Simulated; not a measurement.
# YTe: where the heat goes in a short trajectory

Level of theory: DFT PBE, scalar-relativistic, plane waves, PAW. The runs took a 420 eV cutoff, a shifted (0.5, 0.5, 0.5 steps) 2×2×2 mesh and Fermi–Dirac smearing (0.22 eV). The mesh is coarse. No spin polarisation.

16 atoms start on the lattice sites below (V = 498.1 Å³, 1.10 times the source cell's; static pressure -2.76 GPa, largest force component 0.00 eV/Å) with velocities drawn for 2600 K; constant energy, at which the real crystal may have melted, fixed cell, 54 steps of 3 fs.

```
CELL_PARAMETERS angstrom
0.00000 6.29175 -6.29175
-6.29175 0.00000 -6.29175
-6.29175 6.29175 0.00000
ATOMIC_POSITIONS crystal
Y 0.50000 0.50000 0.00000
Y 0.00000 0.50000 0.00000
Y 0.50000 0.00000 0.00000
Y 0.00000 0.00000 0.00000
Y 0.50000 0.50000 0.50000
Y 0.00000 0.50000 0.50000
Y 0.50000 0.00000 0.50000
Y 0.00000 0.00000 0.50000
Te 0.75000 0.75000 0.25000
Te 0.25000 0.75000 0.25000
Te 0.75000 0.25000 0.25000
Te 0.25000 0.25000 0.25000
Te 0.75000 0.75000 0.75000
Te 0.25000 0.75000 0.75000
Te 0.75000 0.25000 0.75000
Te 0.25000 0.25000 0.75000
```

| t (fs) | T (K) | kinetic energy (meV/atom) | potential energy over the first frame (meV/atom) | P with the kinetic part (GPa) |
| --- | --- | --- | --- | --- |
| 0.0 | 2600 | 315.1 | 0.0 | -1.61 |
| 9.0 | 2528 | 306.3 | 8.8 | -1.44 |
| 18.0 | 2326 | 281.8 | 33.3 | -0.98 |
| 27.0 | 2025 | 245.4 | 69.8 | -0.33 |
| 36.0 | 1692 | 205.0 | 110.3 | 0.37 |
| 45.0 | 1420 | 172.1 | 143.2 | 0.94 |
| 54.0 | 1284 | 155.6 | 159.7 | 1.26 |
| 63.0 | 1281 | 155.3 | 160.0 | 1.33 |
| 72.0 | 1346 | 163.1 | 152.1 | 1.20 |
| 81.0 | 1398 | 169.4 | 145.8 | 1.00 |
| 90.0 | 1386 | 167.9 | 147.2 | 0.81 |
| 99.0 | 1297 | 157.2 | 157.9 | 0.69 |
| 108.0 | 1159 | 140.5 | 174.7 | 0.62 |
| 117.0 | 1023 | 124.0 | 191.2 | 0.55 |
| 126.0 | 938 | 113.6 | 201.6 | 0.42 |
| 135.0 | 918 | 111.3 | 204.0 | 0.22 |
| 144.0 | 944 | 114.4 | 200.8 | -0.04 |
| 153.0 | 984 | 119.3 | 195.9 | -0.30 |
| 162.0 | 1018 | 123.3 | 191.8 | -0.55 |

T counts 3N − 3 degrees of freedom. Means over every step of the second half, not only the rows shown: T = 1099 K, kinetic energy 133.2 meV/atom, potential energy 182.0 meV/atom, P = 0.35 GPa.

Question: Does the potential energy follow equipartition for harmonic vibrations?

Answer: In a harmonic crystal each vibration holds as much potential as kinetic energy on average, here 133.2 meV/atom. The run has 182.0, a ratio of 1.37. All modes start in phase at zero potential energy, and slow ones that pass their first turning point in this window can alone give an excess; anharmonic motion or disorder setting in would add to it. At constant energy a start from the lattice sites hands about half of the kinetic energy to the potential, so T should settle near 1300 K. So short a run gives a rough mean. Electronic entropy is part of the potential energy at this smearing.

Question: Split the rise of pressure into the kinetic part and the rest. Can a thermal Grüneisen parameter be estimated?

Answer: The program counts the kinetic part as N k_B T/V = 0.49 GPa. The pressure lies 3.11 GPa over the static one in all, so the forces add 2.62 GPa. For a harmonic mode with ω ∝ V^(−γ) and an amplitude that scales with the cell, the forces add (2γ − 2/3)U/V, which needs no equipartition; when U equals the kinetic energy K, this and the kinetic part 2K/(3V) sum to the Mie–Grüneisen γE_th/V. With U = N × 182.0 meV, γ = 1/3 + V ΔP_forces/(2U) = 1.73, for harmonic vibrations a mean over the modes weighted by their potential energy, for uniform scaling of the cell (in a layered or otherwise anisotropic crystal this differs from γ under hydrostatic pressure). Most solids fall between 1 and 3, and tetrahedral, framework and layered ones often lower; anharmonic motion and pressure swings in a cell of 16 atoms make this value uncertain by tenths or more. The mean pressure differs by 0.7 GPa between the two halves of this window, worth 0.4 in γ, so slow motion isn't averaged out and the value is a rough guess.

Wall times with 16 atoms in the input: PBE single point, 1.2 s; PBE dynamics run, 2.4 min. They ran on 4 threads (processor not recorded). Launch command: `dft run input.yaml --threads 4 --pin off --max-ram 5120MiB --backend cpu --events-out ev --progress --plain --runs-dir out`. This isn't a like-for-like benchmark. The program was a development build.
